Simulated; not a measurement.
**YTe: one input, then a changed one**

The cell is COD entry 9008769, as deposited and not checked against the literature; nothing was relaxed.

First run: DFT, PBE, all-electron LAPW, scalar-relativistic.

Command: `dft run input.yaml --threads 1 --pin off --max-ram 2048MiB --backend cpu --events-out ev --progress --plain --runs-dir out` The run took 6.8 s on 1 thread of Arm Neoverse V1, on a shared host, peak memory 0.27 GiB.

```yaml
crystal:
  lattice:
    - [0.0, 3.0475, 3.0475]
    - [3.0475, 0.0, 3.0475]
    - [3.0475, 3.0475, 0.0]
  atoms:
    - { symbol: "Y", position: [0.0, 0.0, 0.0] }
    - { symbol: Te, position: [0.5, 0.5, 0.5] }
kpoints:
  mp_grid: { grid: [6, 6, 6] }
scf:
  occupations: { method: fermi_dirac, width: 0.05 }
hamiltonian:
  xc: pbe
  pseudopotentials: { kind: all_electron, lapw: { basis_error: 0.0005 } }
output:
  forces: true
  stress: true
  eigenvalues: true
```

Result: converged; pressure 2.46 GPa; 7 SCF iterations.

Spin polarisation is left out, and whether a magnetic state lies lower isn't shown here.

Spin–orbit coupling is left out, though it moves levels of the heavy atoms by tenths of an eV or more.

A second input differs as follows:

```diff
@@ -11,4 +11,6 @@
 scf:
   occupations: { method: fermi_dirac, width: 0.05 }
+  convergence: { dr2_threshold: 0.0 }
+  max_iter: 80
 hamiltonian:
   xc: pbe
```

Q: What is wrong with it, and what does the program do?

A: The fault is a threshold that can't be met. The run refused before any iteration. The log ends:
```
Error: invalid value for `scf.convergence.dr2_threshold`: must be finite and > 0; got 0 eV
```
